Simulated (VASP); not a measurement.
**LiHF2 in VASP: one cell, several levels of theory**

Aim: gap, levels, forces and stress of LiHF2 built on the database structure prototype, under -2.7 % equal strain in all directions at fixed geometry. Runs: PBE, r2SCAN. The results are then set beside those of the unnamed code for the same cell.

The runs shown are made with VASP 6.6.1. PAW datasets, plane waves. (Simulation; spin polarisation is off.)

## 1. Starting point

The cell comes from an earlier relaxation with r2SCAN+rVV10 in another program, then strained, with the atoms relaxed again.

Space group R-3m (No. 166), trigonal; a = 2.857 Å, c = 12.744 Å in the conventional setting, 7.51 Å³ an atom. Li has 6 F at 1.93 Å; H has 2 F at 1.12 Å; F has 1 H at 1.12 Å.

Structure file:

```cif
data_structure
_symmetry_space_group_name_H-M 'R-3m:H'
_symmetry_Int_Tables_number 166
_cell_length_a 2.8569
_cell_length_b 2.8569
_cell_length_c 12.7445
_cell_angle_alpha 90.000
_cell_angle_beta 90.000
_cell_angle_gamma 120.000
_cell_volume 90.08
loop_
_atom_site_label
_atom_site_type_symbol
_atom_site_symmetry_multiplicity
_atom_site_Wyckoff_symbol
_atom_site_fract_x
_atom_site_fract_y
_atom_site_fract_z
_atom_site_occupancy
Li1 Li 3 a 0.00000 0.00000 0.00000 1
H1 H 3 b 0.33333 0.66667 0.16667 1
F1 F 6 c 0.33333 0.66667 0.25454 1
```

## 2. PBE

Input file INCAR:

```
ENCUT = 520.000000
SIGMA = 0.020000
EDIFF = 1.00e-07
GGA = PE
PREC = Accurate
IBRION = -1
ISIF = 2
ISMEAR = -1
NBANDS = 17
NELM = 120
NSW = 0
LASPH = .TRUE.
LCHARG = .FALSE.
LWAVE = .FALSE.
LREAL = .FALSE.
```

Input file KPOINTS:

```
KPOINTS created by Atomic Simulation Environment
0
Gamma
10 10 6
0 0 0
```

Input file KPOINTS_OPT:

```
special points
10
Reciprocal
0.0000000000 0.0000000000 0.0000000000 1
0.3459425524 -0.3459425524 0.0000000000 1
0.6540574476 0.3459425524 -1.0000000000 1
0.5000000000 0.5000000000 -1.0000000000 1
0.5000000000 0.5000000000 -0.5000000000 1
0.6918294223 0.3081705777 -0.5000000000 1
0.3081705777 -0.3081705777 0.5000000000 1
0.0000000000 0.0000000000 0.5000000000 1
0.5000000000 0.0000000000 0.0000000000 1
0.0000000000 0.0729170000 0.3697920000 1
```

Input file POSCAR:

```
Li H  F
 1.0000000000000000
     2.4615909196999999   -1.4284334511000001   -0.2500971740000000
     2.4615909196999999    1.4284334511000001   -0.2500971740000000
    -2.8490365447000001    0.0000000000000000    4.5594951999999997
 Li  H   F
   1   1   2
Cartesian
  0.0000000000000000  0.0000000000000000  0.0000000000000000
 -1.4245182723499998  0.0000000000000000  2.2797475999999999
 -1.3091998130710529  0.0000000000000000  3.3936635646604252
  3.3833451077710519 -0.0000000000000000  0.6656372873395755
```

The run uses the recommended PBE PAW datasets (18 valence electrons a neutral cell).

Launch:

```console
$ mpirun -np 1 vasp_std
```

Printed to the terminal (iteration lines stand in OSZICAR):

```text
POSCAR found type information on POSCAR LiH F
 POSCAR found :  3 types and       4 ions
 LDA part: xc-table for (Slater+PW92), standard interpolation
 POSCAR, INCAR and KPOINTS ok, starting setup
 FFT: planning ... GRIDC
 FFT: planning ... GRID_SOFT
 FFT: planning ... GRID
 WAVECAR not read
 entering main loop
 Start KPOINTS_OPT (optional k-point list driver)
k-point batch [1-10\10]
```

OSZICAR:

```text
N       E                     dE             d eps       ncg     rms          rms(c)
DAV:   1     0.786543259916E+02    0.78654E+02   -0.97459E+03  5928   0.106E+03
DAV:   2    -0.158154328744E+02   -0.94470E+02   -0.92202E+02  7563   0.254E+02
DAV:   3    -0.192106845189E+02   -0.33953E+01   -0.33772E+01  7255   0.430E+01
DAV:   4    -0.192881455074E+02   -0.77461E-01   -0.77394E-01  6767   0.708E+00
DAV:   5    -0.192899986622E+02   -0.18532E-02   -0.18530E-02  6949   0.900E-01    0.664E+00
DAV:   6    -0.180924783039E+02    0.11975E+01   -0.22574E+00  6002   0.138E+01    0.206E+00
DAV:   7    -0.180578091547E+02    0.34669E-01   -0.11850E-01  7671   0.307E+00    0.132E+00
DAV:   8    -0.180576131501E+02    0.19600E-03   -0.43185E-02  7141   0.215E+00    0.167E-01
DAV:   9    -0.180587352242E+02   -0.11221E-02   -0.49300E-03  6573   0.580E-01    0.837E-02
DAV:  10    -0.180590641180E+02   -0.32889E-03   -0.28541E-04  6161   0.179E-01    0.246E-02
DAV:  11    -0.180591201373E+02   -0.56019E-04   -0.79201E-05  6341   0.740E-02    0.161E-02
DAV:  12    -0.180591279121E+02   -0.77747E-05   -0.15399E-05  6148   0.319E-02    0.466E-03
DAV:  13    -0.180591277926E+02    0.11946E-06   -0.78529E-07  8147   0.871E-03    0.115E-03
DAV:  14    -0.180591278952E+02   -0.10263E-06   -0.10085E-07  5420   0.294E-03    0.204E-04
DAV:  15    -0.180591278978E+02   -0.26009E-08   -0.51019E-09  3202   0.696E-04
   1 F= -.18059128E+02 E0= -.18059128E+02  d E =-.274365E-12
       N       E                     dE             ncg
DAV:   1     0.409931729537E+04   -0.82726E+04      340
DAV:   2     0.312891854562E+04   -0.97040E+03      423
DAV:   3     0.309458639805E+04   -0.34332E+02      426
DAV:   4     0.309387050819E+04   -0.71589E+00      399
DAV:   5     0.309385168713E+04   -0.18821E-01      420
DAV:   6     0.309385127553E+04   -0.41160E-03      443
DAV:   7     0.309385126317E+04   -0.12368E-04      469
DAV:   8     0.309385126275E+04   -0.41635E-06      370
DAV:   9     0.309385126273E+04   -0.15266E-07      318
```

The lines after F= are the extra pass for the points of KPOINTS_OPT, at fixed density; their E is not a total energy.

From OUTCAR:

```text
k-points           NKPTS =    172   k-points in BZ     NKDIM =    172   number of bands    NBANDS=     17

   NELECT =      18.0000    total number of electrons

   dimension x,y,z NGX =    24 NGY =   24 NGZ =   40
   dimension x,y,z NGXF=    48 NGYF=   48 NGZF=   80

  energy-cutoff  :      520.00
  volume of cell :       30.03
      direct lattice vectors                 reciprocal lattice vectors
     2.461590920 -1.428433451 -0.250097174     0.216890031 -0.350033808  0.135525447
     2.461590920  1.428433451 -0.250097174     0.216890031  0.350033808  0.135525447
    -2.849036545  0.000000000  4.559495200     0.023793680  0.000000000  0.234190193

 k-points in reciprocal lattice and weights: KPOINTS created by Atomic Simulation Env
   0.00000000  0.00000000  0.00000000       0.002
   0.10000000 -0.00000000  0.00000000       0.007
   0.20000000 -0.00000000  0.00000000       0.007
   0.30000000  0.00000000 -0.00000000       0.007
   0.40000000  0.00000000 -0.00000000       0.007
   0.50000000  0.00000000  0.00000000       0.003
   0.10000000  0.10000000  0.00000000       0.003
   0.20000000  0.10000000  0.00000000       0.007
[... 164 more k-points ...]

 E-fermi :  -1.6244

 k-point     1 :       0.0000    0.0000    0.0000
  band No.  band energies     occupation
      1     -42.4025      2.00000
      2     -23.5559      2.00000
      3     -21.8967      2.00000
      4      -8.2275      2.00000
      5      -2.5463      2.00000
      6      -2.5458      2.00000
      7      -2.3702      2.00000
      8      -2.3699      2.00000
      9      -2.3550      2.00000
     10       6.7279      0.00000
     11      11.5346      0.00000
     12      16.1657      0.00000
     13      17.1456      0.00000
     14      18.9947      0.00000
     15      18.9953      0.00000
     16      22.8097      0.00000
     17      22.8136      0.00000

 k-point     2 :       0.1000   -0.0000    0.0000
  band No.  band energies     occupation
      1     -42.3983      2.00000
      2     -23.5121      2.00000
      3     -21.8921      2.00000
      4      -8.1415      2.00000
      5      -2.7640      2.00000
      6      -2.6919      2.00000
      7      -2.6744      2.00000
      8      -2.3419      2.00000
      9      -2.3062      2.00000
     10       7.0879      0.00000
     11      11.8417      0.00000
     12      16.0658      0.00000
     13      16.9768      0.00000
     14      18.9139      0.00000
     15      18.9560      0.00000
     16      20.5117      0.00000
     17      23.0915      0.00000

 k-point     3 :       0.2000   -0.0000    0.0000
  band No.  band energies     occupation
      1     -42.3871      2.00000
      2     -23.3907      2.00000
      3     -21.8860      2.00000
      4      -7.8962      2.00000
      5      -3.3923      2.00000
      6      -3.1520      2.00000
      7      -2.9456      2.00000
      8      -2.5100      2.00000
      9      -2.2626      2.00000
     10       8.0729      0.00000
     11      12.4914      0.00000
     12      15.7737      0.00000
     13      16.8060      0.00000
     14      17.8413      0.00000
     15      18.7331      0.00000
     16      18.8834      0.00000
     17      23.2010      0.00000

 k-point     4 :       0.3000    0.0000   -0.0000
  band No.  band energies     occupation
      1     -42.3733      2.00000
      2     -23.2189      2.00000
      3     -21.8990      2.00000
      4      -7.5437      2.00000
      5      -4.1797      2.00000
      6      -3.5745      2.00000
      7      -3.1982      2.00000
      8      -2.7943      2.00000
      9      -2.2618      2.00000
     10       9.4592      0.00000
     11      12.8391      0.00000
     12      15.6160      0.00000
     13      15.8710      0.00000
     14      16.7806      0.00000
     15      18.2771      0.00000
     16      18.7782      0.00000
     17      22.7505      0.00000

 k-point     5 :       0.4000    0.0000   -0.0000
  band No.  band energies     occupation
      1     -42.3622      2.00000
      2     -23.0555      2.00000
      3     -21.9332      2.00000
      4      -7.2022      2.00000
      5      -4.8075      2.00000
      6      -3.8180      2.00000
      7      -3.3816      2.00000
      8      -3.1044      2.00000
      9      -2.2761      2.00000
     10      10.9963      0.00000
     11      12.7569      0.00000
     12      14.2760      0.00000
     13      15.2250      0.00000
     14      17.2225      0.00000
     15      18.0448      0.00000
     16      18.6345      0.00000
     17      22.4360      0.00000

 k-point     6 :       0.5000    0.0000    0.0000
  band No.  band energies     occupation
      1     -42.3579      2.00000
      2     -22.9838      2.00000
      3     -21.9546      2.00000
      4      -7.0512      2.00000
      5      -5.0513      2.00000
      6      -3.8749      2.00000
      7      -3.4484      2.00000
      8      -3.2585      2.00000
      9      -2.2834      2.00000
     10      12.1092      0.00000
     11      12.8012      0.00000
     12      13.0977      0.00000
     13      14.9276      0.00000
     14      17.7120      0.00000
     15      17.8187      0.00000
     16      18.5617      0.00000
     17      22.3525      0.00000

 k-point     7 :       0.1000    0.1000    0.0000
  band No.  band energies     occupation
      1     -42.3983      2.00000
      2     -23.4845      2.00000
      3     -21.9343      2.00000
      4      -8.0245      2.00000
      5      -2.9985      2.00000
      6      -2.5645      2.00000
      7      -2.5460      2.00000
      8      -2.4391      2.00000
      9      -2.3934      2.00000
     10       7.1889      0.00000
     11      11.7217      0.00000
     12      15.9877      0.00000
     13      17.1871      0.00000
     14      18.8332      0.00000
     15      18.9477      0.00000
     16      21.1129      0.00000
     17      22.8411      0.00000

[... the tables of k-points 8 to 172 left out ...]

  Total        1.7046504      1.6908333      3.1387392      0.0000000      0.0000000      0.1511017
  in kB       90.9512618     90.2140517    167.4667651      0.0000000      0.0000000      8.0620015
  external PRESSURE =     116.2106929 kB  Pullay stress =       0.0000000 kB

 POSITION                                       TOTAL-FORCE (eV/Angst)
 -----------------------------------------------------------------------------------
      0.00000      0.00000      0.00000        -0.000000      0.000000      0.000000
     -1.42452      0.00000      2.27975        -0.000000      0.000000      0.000000
     -1.30920      0.00000      3.39366         0.016439      0.000000      0.155519
      3.38335      0.00000      0.66564        -0.016439      0.000000     -0.155519
 -----------------------------------------------------------------------------------
    total drift:                               -0.000000     -0.000000      0.000000

  FREE ENERGIE OF THE ION-ELECTRON SYSTEM (eV)
  ---------------------------------------------------
  free  energy   TOTEN  =       -18.0591278978 eV

  energy  without entropy=      -18.0591278978  energy(sigma->0) =      -18.05912790
```

Hardware: 1 MPI rank of Intel Xeon Platinum 8488C, shared host.

The levels at the points of KPOINTS_OPT are read from vasprun.xml.

Band energies at the special points (eV, zero at the top of v, the last band that the electrons fill by count):

| point | v−1 | v | c | c+1 |
| --- | --- | --- | --- | --- |
| Γ | -0.25 | -0.23 | 8.85 | 13.66 |
| C | -1.35 | -0.49 | 14.95 | 14.95 |
| C_2 | -1.35 | -0.49 | 14.95 | 14.95 |
| Y_2 | -1.13 | -0.16 | 14.23 | 14.92 |
| M_2 | -0.67 | -0.52 | 12.40 | 14.34 |
| D | -1.02 | -0.55 | 14.62 | 15.22 |
| D_2 | -1.02 | -0.55 | 14.62 | 15.22 |

PBE gives an indirect gap of 8.85 eV, from (0.00, 0.07, 0.37) to Γ; the least direct gap is 9.08 eV. The pressure is 11.62 GPa, and the largest force is 0.156 eV/Å, on atom 3 (F).

(Part 1 of 2 ends here.)

Wall time of the runs with 4 atoms in the input: PBE single point, 84 s; r2SCAN single point, 3.5 min. They ran on one MPI rank of Intel Xeon Platinum 8488C. The times give a sense of scale, and aren't a controlled comparison. The machines were shared with other jobs.
